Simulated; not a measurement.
One atom moved over a plane in Ca2AsI

Level of theory: DFT LDA, scalar-relativistic, plane waves, PAW. Cutoff 420 eV, Γ-centred 6×6×6 k-points, Gaussian smearing of 0.05 eV. No spin polarisation. Energies are free energies at this smearing, counted from the undisturbed cell; pressure is positive in compression.

Reference structure (as given, not relaxed at this level; it stands at -3.0 GPa, and it needn't be the usual structure):

```
Ca As I
1.0
     2.19850    1.26930    7.43000
    -2.19850    1.26930    7.43000
     0.00000   -2.53861    7.43000
Ca As I
2 1 1
Direct
  0.23130 0.23130 0.23130
  0.76870 0.76870 0.76870
  0.50000 0.50000 0.50000
  0.00000 0.00000 0.00000
```

Atom 3 (As) is moved by p along (0.000, 1.000, 0.000) and q along (0.000, 0.000, 1.000) (Å), all else fixed. Points are written (p, q).

Energy above the undisturbed cell in eV/cell (a dash: not computed):

```csv
p \ q,-0.600,-0.300,0.000,0.300,0.600
-0.600,1.65,0.97,?,1.55,?
-0.300,1.05,0.41,0.21,0.48,1.19
0.000,?,0.21,0.00,0.21,?
0.300,1.19,0.48,0.21,0.41,1.05
0.600,?,1.55,?,0.97,1.65
```

Problem. Fill in the withheld energies.

Solution. (-0.600, 0.000): 0.90; (-0.600, 0.600): 2.84; (0.000, -0.600): 0.79; (0.000, 0.600): 0.79; (0.600, -0.600): 2.84; (0.600, 0.000): 0.90.

Cost: 13 of the runs behind this (LDA single point; inputs of 4 atoms) needed 6.5 to 34 s of wall time each (median 23 s), on one thread of Arm Neoverse V2. Launch command: `dft run input.yaml --threads 1 --pin off --max-ram 2560MiB --backend cpu --events-out ev --progress --plain --runs-dir out`. The hosts were shared, so the times are rough. The program was a development build.
